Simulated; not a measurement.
Working through a projected density of states of CuI, space group P6_3mc

Program: an electronic-structure code through its Python package.

Input file `cui.cif`:
```cif
data_CuI
_cell_length_a 4.310000
_cell_length_b 4.310000
_cell_length_c 7.090000
_cell_angle_alpha 90.00000
_cell_angle_beta 90.00000
_cell_angle_gamma 120.00000
_symmetry_space_group_name_H-M 'P 1'
_symmetry_Int_Tables_number 1
loop_
_symmetry_equiv_pos_as_xyz
'x, y, z'
loop_
_atom_site_label
_atom_site_type_symbol
_atom_site_fract_x
_atom_site_fract_y
_atom_site_fract_z
Cu1 Cu    0.333333    0.666667    0.000000
Cu2 Cu    0.666667    0.333333    0.500000
I3 I    0.333333    0.666667    0.385000
I4 I    0.666667    0.333333    0.885000
```

The cells in order, each with its output:

In [1]:
```python
import dft as az
from ase.io import read
import numpy as np
```

In [2]:
```python
SETTINGS = {
    "xc": "pbesol",
    "cutoff": 550,
    "kmesh": (6, 6, 4),
    "filling": "fixed",
    "n_empty": 14,
}

atoms = read("cui.cif")
cui = az.Crystal.from_ase(atoms)
```

In [3]:
```python
calculation = (
    cui.calculation()
    .functional(SETTINGS["xc"])
    .basis(SETTINGS["cutoff"])
    .kpoints(*SETTINGS["kmesh"])
    .occupations(SETTINGS["filling"])
    .scf(extra_bands=SETTINGS["n_empty"])
    .density_of_states(projected=True, method="smearing", broadening_width=0.15, energy_step=0.1)
)
session = calculation.session()
planned = session.plan(threads=1)
res = planned.execute()
rep = res.report
```
```text
DeckWarning: the atoms were moved onto the symmetric positions of the space group found under crystal.symmetry.tolerance 1.0e-5 (fractional; no operation is sought that the atoms, as they stand in a round, miss by more than twice it, and no atom is moved by as much as it), and the run uses the moved positions. Before [...]
```

In [4]:
```python
rep["kpoints_frac"][:4]
```
Out [4]:
```text
[[0.0, 0.0, 0.0], [0.0, 0.0, 0.25], [0.0, 0.0, -0.5], [0.0, 0.16666666666666666, 0.0]]
```

In [5]:
```python
dos = res.density_of_states()
energy = np.asarray(dos.energies_ev) - dos.fermi_ev
curves = {}
for site in res.projected_density_of_states().sites:
    for shell in site.shells:
        weight = sum(np.sum(curve.g_bin_mean_per_ev, axis=0) for curve in shell.curves)
        name = f"{site.species} {shell.label}"
        curves[name] = curves.get(name, 0) + weight
```

In [6]:
```python
print("E-EF   " + " ".join(f"{name:>8s}" for name in curves))
for e in np.arange(-10, 6 + 0.1, 1.0):
    print(f"{e:5.1f}  " + " ".join(f"{np.interp(e, energy, g):8.3f}" for g in curves.values()))
```
```text
E-EF      Cu 3S    Cu 4S    Cu 3P    Cu 3D     I 5S     I 5P     I 4D
-10.0     0.000    0.000    0.000    0.000    0.000    0.000    0.000
 -9.0     0.000    0.000    0.000    0.000    0.000    0.000    0.000
 -8.0     0.000    0.000    0.000    0.000    0.000    0.000    0.000
 -7.0     0.000    0.000    0.000    0.000    0.000    0.000    0.000
 -6.0     0.000    0.000    0.000    0.000    0.000    0.000    0.000
 -5.0     0.002    0.963    0.001    0.255    0.065    3.180    0.000
 -4.0     0.000    0.125    0.005    1.272    0.012    4.988    0.000
 -3.0     0.000    0.000    0.000    0.001    0.000    0.001    0.000
 -2.0     0.000    0.046    0.000    9.799    0.005    0.037    0.001
 -1.0     0.000    0.071    0.002    6.253    0.043    2.169    0.000
  0.0     0.000    0.000    0.000    0.187    0.000    0.154    0.000
  1.0     0.000    0.035    0.000    0.000    0.011    0.000    0.000
  2.0     0.000    0.266    0.000    0.007    0.052    0.070    0.000
  3.0     0.001    1.577    0.000    0.051    0.122    0.623    0.001
  4.0     0.000    0.119    0.000    0.017    0.006    0.079    0.000
  5.0     0.000    0.056    0.000    0.005    0.002    0.036    0.000
  6.0     0.000    0.046    0.000    0.009    0.002    0.040    0.000
```

Notes:
- No spin polarisation was allowed.
- Semilocal gaps usually lie well under measured ones.
- With fixed filling the reported Fermi level is the top filled level among the k-points of the SCF.
- The crystal has a gap of about 0.99 eV on the mesh; density of states inside it is the tail of the broadening.
- Without a Hubbard U or exact exchange, semilocal functionals often make such 3d compounds metallic or too weakly gapped.
- The starting cell is as deposited in a crystallographic database; the results hold for this polymorph, which needn't be the stable one.
- Warnings are shown shortened and without file and line.
- Curves are summed over the cell's atoms. Only shells that the potentials hold have channels, so projections don't add up to the total, least of all where a shell is missing (p of most metals); heights and places of peaks move with the mesh.
- The density of states is complete only as far up as bands were computed.
- It ran for 19 s on 1 thread of Arm Neoverse V1, with other jobs on the host, peak memory 0.54 GiB.
